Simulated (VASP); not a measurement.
SnS under changes of volume

One of the cells (25.360 Å³/atom); the others are scaled copies at fixed shape and fractional positions:

```
Sn S
1.0
     2.08774   -5.77801    0.00000
     2.08774    5.77801    0.00000
     0.00000    0.00000    4.20466
Sn S
2 2
Direct
  0.12000 0.88000 0.75000
  0.88000 0.12000 0.25000
  0.34900 0.65100 0.75000
  0.65100 0.34900 0.25000
```

Measurements of this composition are mostly on another form, of space group No. 62.

* Program: VASP 6.6.1
* Functional: PBE
* Potentials or basis: VASP PAW PBE potentials, release 64 (Sn_d, S)
* Cutoff: 520 eV
* k mesh: 7 × 7 × 7
* Occupations: fermi-dirac, width 0.05 eV
* Spin: no spin polarisation

```tsv
volume (Å³/atom)	energy over the lowest point (meV/atom)	pressure (GPa)	gap on the mesh (eV)	largest force (eV/Å)
23.371	?	?	?	?
23.869	0.96	0.9	0.69	0.207
24.366	0.00	-0.3	0.77	0.321
25.360	8.32	-2.4	0.91	0.527
25.858	16.91	-3.2	0.96	0.621
26.355	28.04	-4.0	1.00	0.708
```

What does the run at 23.371 Å³/atom give?

Energy over the lowest point 5.85 meV/atom; pressure 2.2 GPa; gap on the mesh 0.61 eV; largest force 0.205 eV/Å.

Worked out: A Birch-Murnaghan fit of order 3 (a polynomial in V^(-2/3)) to the other rows has its minimum at 24.24 Å³/atom with B0 = V·E''(V) = 57 GPa and B' = 4.4 at fixed shape and positions, which overstates the stiffness. It gives 5.88 meV/atom at 23.371 Å³/atom, against the run's 5.85, and -dE/dV = 2.3 GPa, against 2.2. A parabola through the other rows of the gap, of slope 4.89 eV per unit of ln V there, extrapolates to 0.59 eV, against the run's 0.61.

Energies are extrapolated to zero smearing.

Caveats: spin-orbit coupling is left out, which moves the levels of the heavy elements; an odd mesh through Γ misses points on the zone boundary, where band edges often lie; the cell was measured hot, at 905 K.

Timing: 6 timed runs behind this (PBE equation of state; inputs of 4 atoms) took 4.2 to 6.1 min of wall time each (median 4.8 min), on one MPI rank of Intel Xeon Platinum 8375C (Ice Lake). Launch command: `mpirun -np 1 vasp_std > vasp.out`. The hosts were shared with other jobs.
